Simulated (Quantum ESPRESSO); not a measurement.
# Nd2O3 under changes of volume

One of the cells (15.125 Å³/atom); the others are scaled copies at fixed shape and fractional positions:

```
Nd O
1.0
     3.82134    0.00000    0.00000
    -1.91067    3.30938    0.00000
     0.00000    0.00000    5.98001
Nd O
2 3
Direct
  0.33333 0.66667 0.24786
  0.66667 0.33333 0.75214
  0.00000 0.00000 0.00000
  0.33333 0.66667 0.64516
  0.66667 0.33333 0.35484
```

The cell is a database's computed one.

* Program: Quantum ESPRESSO 7.5
* Functional: PBEsol
* Potentials or basis: SSSP 1.3 efficiency PBE
* Cutoff: 748 eV
* Density cutoff: 5987 eV
* k mesh: 8 × 8 × 5
* Occupations: fermi-dirac, width 0.05 eV
* Spin: collinear spin, ferromagnetic start
* Starting moments: [3.0, 3.0, 0.0, 0.0, 0.0] μB

```tsv
volume (Å³/atom)	energy over the lowest point (meV/atom)	pressure (GPa)
14.508	0.00	-0.8
14.816	?	?
15.125	15.21	-6.5
15.434	30.43	-8.9
15.742	49.96	-11.0
```

Question: What does the run at 14.816 Å³/atom give?

Answer: Energy over the lowest point 4.86 meV/atom; pressure -3.8 GPa.

Worked out: A Birch-Murnaghan fit of order 2 (a polynomial in V^(-2/3)) to the other rows has its minimum at 14.41 Å³/atom, just outside them, with B0 = V·E''(V) = 151 GPa at fixed shape and positions, which overstates the stiffness. It gives 4.89 meV/atom at 14.816 Å³/atom, against the run's 4.86, and -dE/dV = -4.0 GPa, against -3.8.

Energies are extrapolated to zero smearing.

Caveats: the potentials were made for another functional, which shifts forces and pressure; the magnetic or orbital state may not be the lowest; without U or exact exchange the f levels are misplaced, which can close gaps and shift moments and volumes.

Time and hardware: 5 timed runs behind this (PBEsol single point; inputs of 5 atoms) took 8.7 to 13 min of wall time each (median 9.4 min), on 2 MPI ranks of Intel Xeon Platinum 8375C (Ice Lake). Launch command: `OMP_NUM_THREADS=1 mpirun -n 2 pw.x -nk 2 -in pw.in > pw.out`. The hosts were shared, so the times are rough.
